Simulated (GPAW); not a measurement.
Input of a GPAW 26.7.0 run:

File run.py:

```python
from ase import Atoms
from ase.calculators.mixing import SumCalculator
from ase.filters import FrechetCellFilter
from ase.io import write
from ase.optimize import BFGS
from dftd3.ase import DFTD3
from gpaw import GPAW, PW, setup_paths

setup_paths.insert(0, '.')

atoms = Atoms(['N', 'N', 'B', 'B'],
              cell=[[2.49824, 0.0, 0.0],
                    [-1.24912, 2.1635393048, 0.0],
                    [0.0, 0.0, 6.6357]],
              scaled_positions=[[0.6666666667, 0.3333333333, 0.25],
                                [0.3333333333, 0.6666666667, 0.75],
                                [0.6666666667, 0.3333333333, 0.75],
                                [0.3333333333, 0.6666666667, 0.25]],
              pbc=True)

calc = GPAW(mode=PW(800),
            xc='PBEsol',
            kpts={'size': (9, 9, 3), 'gamma': True},
            occupations={'name': 'fermi-dirac', 'width': 0.05},
            nbands=18,
            convergence={'density': 1e-05, 'forces': 0.0001},
            maxiter=150,
            txt='gpaw.txt')
atoms.calc = SumCalculator([calc, DFTD3(method='pbesol', damping='d3bj')])
opt = BFGS(FrechetCellFilter(atoms), trajectory='relax.traj', logfile='-')
done = opt.run(fmax=0.02, steps=60)
calc.write('gs.gpw')
write('result.traj', atoms)
print('Converged:', done)
print('Cell:', atoms.cell.cellpar().round(4))
print('Volume:', round(atoms.get_volume(), 4))
print(atoms.get_scaled_positions().round(5))
```

Potentials or basis: PAW data sets generated in the run's folder for this functional, pw.

Run with:

```bash
$ gpaw-setup -f PBEsol B N
$ OMP_NUM_THREADS=1 python run.py
```

What does it give for the relaxed volume?

8.42 Å³/atom.

Predict the dispersion energy per atom.

-0.108 eV.

What does it give for the relaxed cell?

a = 2.499 Å, b = 2.499 Å, c = 6.226 Å, α = 90.00°, β = 90.00°, γ = 120.00°.

Final structure:
```
CELL_PARAMETERS angstrom
2.49892 0.00000 0.00000
-1.24946 2.16413 0.00000
0.00000 0.00000 6.22594
ATOMIC_POSITIONS crystal
N 0.66667 0.33333 0.24992
N 0.33333 0.66667 0.75008
B 0.66667 0.33333 0.75018
B 0.33333 0.66667 0.24982
```

Caveat: the real-space grid changes only in steps as the cell moves.

Run time: the PBEsol+D3(BJ) cell relaxation behind this (4 atoms in its input) took 54 s (wall time) on one thread of Intel Xeon 6975P-C (Granite Rapids). The host was shared with other jobs, which can slow a run.
